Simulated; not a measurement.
PtGe2: energy along a strain

PtGe2, Pnnm, a = 5.825 Å, b = 6.273 Å, c = 2.998 Å. The structure is a COD entry; whether it is the stable form wasn't checked. The program: PBE, PAW, 420 eV, Γ-centred 8×8×16 mesh on 6 atoms, Gaussian smearing 0.15 eV; no spin polarisation. Cell vectors (Å): 5.825 0.000 0.000; 0.000 6.273 0.000; 0.000 0.000 2.998. The cell is strained by x per cent times the pattern (1 0 0 0 0 0) in the order xx yy zz yz xz xy (engineering shears), with fractional coordinates held. y is the free energy over the start, V0 = 18.258 Å³/atom.

| x (%) | y (meV/atom) |
| --- | --- |
| -2.00 | 5.27 |
| -1.50 | 2.92 |
| -1.00 | 1.27 |
| -0.50 | 0.30 |
| 0.00 | 0.00 |
| 0.50 | 0.36 |
| 1.00 | 1.34 |
| 1.50 | 2.95 |
| 1.75 | 3.97 |
| 2.00 | ? |

Q: Fit y = c1 x + c2 x² + c3 x³ to the other rows, get the stiffness along the pattern, and predict the missing energy.

A: Least squares on the rows shown. y = 0.05941 x + 1.303 x² − 0.02238 x³. The clamped-ion stiffness p·C·p = 2 × 13.03 eV × 160.2 / 18.258 Å³ = 229 GPa, which is C11 in these axes; c1 is there for the stress left in the start, which by itself gives a slope of 0.06 meV/atom per %. At x = 2.00 the fit asked for gives 5.15 meV/atom. The run gave 5.15 meV/atom, the same to the digits shown.

Spin–orbit coupling is left out, which can shift energies with elements as heavy as these.

Cost: 10 runs of about 3.1 core-minutes in all, on AMD EPYC 9R45 (Zen 5) (shared hosts).